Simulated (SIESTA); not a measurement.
SiRu:

```xyz
2
Lattice="2.9161 0.0000 0.0000 0.0000 2.9161 0.0000 0.0000 0.0000 2.9161" Properties=species:S:1:pos:R:3 pbc="T T T"
Ru    0.0000    0.0000    0.0000
Si    1.4581    1.4581    1.4581
```

The cell comes from a database or a generator and needn't be the stable form of this composition.

Base run:

* Program: SIESTA 5.4.2
* Functional: PBEsol
* Potentials or basis: PseudoDojo 0.4 standard (PBEsol files)
* Basis: DZP (energy shift 0.003 Ry; two zetas on semicore shells)
* Grid cutoff: 800 Ry
* Energy shift: 0.003 Ry
* k mesh: 9 × 9 × 9
* Occupations: fermi-dirac, width 0.05 eV
* Spin: no spin polarisation

Its results: band gap on the k mesh none (metal or under the smearing width); pressure 1.2 GPa.

Problem. The run is repeated on the same cell with these changes: functional from PBEsol to AM05. What comes out?

Solution. Band gap on the k mesh none (metal or under the smearing width); pressure -0.9 GPa.

Caveats: the basis of atomic orbitals isn't converged, which shifts pressures, moduli and gaps; the potentials were made for another functional, which shifts forces and pressure (some runs).

Wall times with 2 atoms in the input: PBEsol single point, 75 s on one thread of Arm Neoverse V2; AM05 band structure, 89 s on one thread of AMD EPYC 7R43 (Zen 3). Launch command of the longer: `siesta SiRu.fdf > SiRu.out 2>&1`. Each time covers all that its run computed. The hosts were shared with other jobs.
